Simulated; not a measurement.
A sound run on EuCd (Pm-3m), parallel moments (DFT, PBEsol, PAW with the program's default frozen-core files, scalar-relativistic):

```yaml
crystal:
  lattice:
    - [3.91685441, 0.0, 0.0]
    - [0.0, 3.91685441, 0.0]
    - [0.0, 0.0, 7.83370882]
  atoms:
    - { symbol: Eu, position: [0.5, 0.5, 0.25], spin: 7.0 }
    - { symbol: Eu, position: [0.5, 0.5, 0.75], spin: 7.0 }
    - { symbol: Cd, position: [0.0, 0.0, 0.0] }
    - { symbol: Cd, position: [0.0, 0.0, 0.5] }
magnetization:
  spin_polarized: true
kpoints:
  mp_grid: { grid: [7, 7, 4] }
scf:
  occupations: { method: fermi_dirac, width: 0.03 }
hamiltonian:
  xc: pbesol
  pseudopotentials: { kind: paw }
output:
  forces: true
  stress: true
  eigenvalues: true
  populations: true
```

It converged in 11 iterations. Site moments (μB): Eu1 6.84, Eu2 6.84, Cd3 0.04, Cd4 0.04. Cell moment 14.21 μB. Pressure -1.96 GPa.

The input is then changed, output keys apart:

```diff
+  lower_state_search: light
+accuracy: medium
```

**Question.** What does the program do with it?

**Answer.** Self-consistency was reached. Free energy -33698.3605 eV against -33698.3605 eV, cell moment 14.21 μB, pressure -1.96 GPa. The change did no harm here: the energy is that of the sound run to 1 meV per atom.
```
Eu: projections on atomic orbitals take those of the free atom [Kr 4d10] 4f7 5s2 5p6 5d0 6s2, of charge +0.00 (hamiltonian.pseudopotentials.projection_atoms); the dataset's partial waves leave at most 1.0e-3 of an orbital's norm unspanned inside its sphere
Engine: dft
Pseudopotentials: kind: paw
Pseudopotential: Eu, paw, valence charge 17, recommended cutoff 420 eV (normal), Eu.paw
Pseudopotential: Cd, paw, valence charge 20, recommended cutoff 420 eV (normal), Cd.paw
Functional definition: PBEsol
  exchange = pbesol_x
  correlation = pbesol_c
Crystal: 4 atoms, lattice volume = 120.183 Å³
Basis set: ecut = 420 eV, 2355 PW (Γ), exchange–correlation on 54×54×108 points (8 copies of the dense FFT grid, shifted against one another)
Bands: 53, of which v1, the nominal top of the filled ones, is band 37 counted from 1 (36 counted from 0)
Symmetry: 32 space group operations
Space group: Pm-3m (ITA 221), of the structure as read, at distance tolerance 4.9e-5 Å
Magnetic group: BNS 221.92 (UNI 1594), of the structure as read, at distance tolerance 4.9e-5 Å
k-points: 30 of 196
Non-local potential: Eu, projectors of the file, l = 0: 3, l = 1: 2, l = 2: 2, l = 3: 3
Non-local potential: Cd, projectors of the file, l = 0: 3, l = 1: 2, l = 2: 2, l = 3: 1
[...]
       -1.722745       0.000000       0.000000
       -0.000000      -1.722745       0.000000
        0.000000       0.000000      -2.423696
  P = ⅓ Tr σ = -1.9564 GPa (-19.564 kbar)
--- Band table (eV; the first three rows and the last of 60) ---
  k-point 0 ↑: bands = ["-91.1182", "-91.1182", "-52.1892", "-52.1885", "-52.1884", "-52.1884", "-52.1884", "-52.1884", "-30.0006", "-29.9899", "-8.9134", "-8.6607", "-8.6576", "-8.6576", "-8.6383", "-8.6383", "2.7725", "2.7730", "2.8120", "2.9265", "2.9265", "2.9629", "2.9629", "2.9633", "2.9782", "2.9853", "5.1278", "7.7100", "8.4291", "11.0152", "11.0168", "11.0267", "11.0300", "11.0300", "11.0 …
  k-point 1 ↑: bands = ["-91.1182", "-91.1182", "-52.1891", "-52.1886", "-52.1884", "-52.1884", "-52.1884", "-52.1884", "-29.9991", "-29.9915", "-8.8775", "-8.6988", "-8.6548", "-8.6548", "-8.6411", "-8.6411", "2.7783", "2.8043", "2.8062", "2.9317", "2.9317", "2.9545", "2.9574", "2.9574", "2.9654", "2.9760", "5.3297", "6.8164", "9.5088", "11.0013", "11.0197", "11.0285", "11.0394", "11.0394", "11.0 …
  k-point 2 ↑: bands = ["-91.1182", "-91.1182", "-52.1889", "-52.1889", "-52.1884", "-52.1884", "-52.1884", "-52.1884", "-29.9953", "-29.9953", "-8.7892", "-8.7892", "-8.6480", "-8.6480", "-8.6480", "-8.6480", "2.7922", "2.7922", "2.8797", "2.8797", "2.9444", "2.9444", "2.9444", "2.9444", "2.9707", "2.9707", "5.9126", "5.9126", "10.7562", "10.7562", "11.0316", "11.0316", "11.0595", "11.0595", "11. …
  k-point 29 ↓: bands = ["-91.1140", "-91.1140", "-52.1855", "-52.1855", "-52.1855", "-52.1855", "-52.1852", "-52.1852", "-26.9136", "-26.9136", "-6.5958", "-6.5958", "-6.5939", "-6.5939", "-6.4472", "-6.4472", "2.8443", "2.8443", "2.8972", "2.8972", "2.9018", "2.9018", "3.0065", "3.0065", "3.1112", "3.1112", "8.6255", "8.6255", "10.9672", "10.9672", "11.0663", "11.0663", "13.6244", "13.6244", "14 …
--- Löwdin populations: 4 sites ---
  site symbol       q [e]    m [muB]
     0     Eu     17.7329     7.0904
     1     Eu     17.7329     7.0904
     2     Cd     19.0051    -0.0156
     3     Cd     19.0051    -0.0156
  spilling = 0.007081 (of n_electrons = 74.000000)
```

Of two timed runs behind this (inputs of 4 atoms), the shorter needed 38 s of wall time and the longer 41 s, on 2 threads of AMD EPYC 7571. Launch command: `dft run input.yaml --threads 2 --pin off --max-ram 6144MiB --backend cpu --events-out ev --progress --plain --runs-dir out`. The hosts were shared, so the times are rough. The program was a development build.
